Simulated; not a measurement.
# LiO: the effect of functional

LiO:

```xyz
2
Lattice="2.6716 0.0000 0.0000 0.0000 2.6716 0.0000 0.0000 0.0000 2.1319" Properties=species:S:1:pos:R:3 pbc="T T T"
O     1.3358    1.3358    1.0659
Li    0.0000    0.0000    0.0000
```

The cell comes from a database or a generator and needn't be the stable form of this composition.

Alike in all runs:

| Quantity | Value |
| --- | --- |
| Program | unnamed code |
| Task | band structure |
| Potentials or basis | built-in PAW |
| k mesh | 10 × 10 × 12 |
| Occupations | fermi-dirac, width 0.05 eV |
| Spin | no spin polarisation |

Task: One run gave: pressure 3.0 GPa. Which functional did it use?
A. RPBE
B. BLYP
C. LDA
D. PBEsol
E. revPBE

Result: A.

```csv
functional,cutoff,pressure (GPa)
LDA,420 eV (not typed: the program's choice for these potentials),-10.9
PBEsol,420 eV (not typed: the program's choice for these potentials),-5.6
RPBE,420 eV (not typed: the program's choice for these potentials),3.0
revPBE,420 eV (not typed: the program's choice for these potentials),2.2
BLYP,420 eV (not typed: the program's choice for these potentials),1.2
r2SCAN,500 eV (not typed: the program's choice for these potentials),-5.7
```

Caveats: an odd number of electrons without spin polarisation forces a metal; a magnetic or distorted state may lie lower; the PAW data sets come from PBE, with cores solved anew for the run's functional, which leaves a small shift of forces and pressure.

Runs at the PBE level aren't shown here.

Wall times with 2 atoms in the input: LDA band structure, 0.72 s; PBEsol band structure, 0.76 s; BLYP band structure, 0.77 s; RPBE band structure, 0.9 s; revPBE band structure, 0.92 s; r2SCAN band structure, 1.3 s. They ran on 2 threads of Intel Xeon 6975P-C (Granite Rapids). This isn't a like-for-like benchmark. The hosts were shared, and the program was a development build.
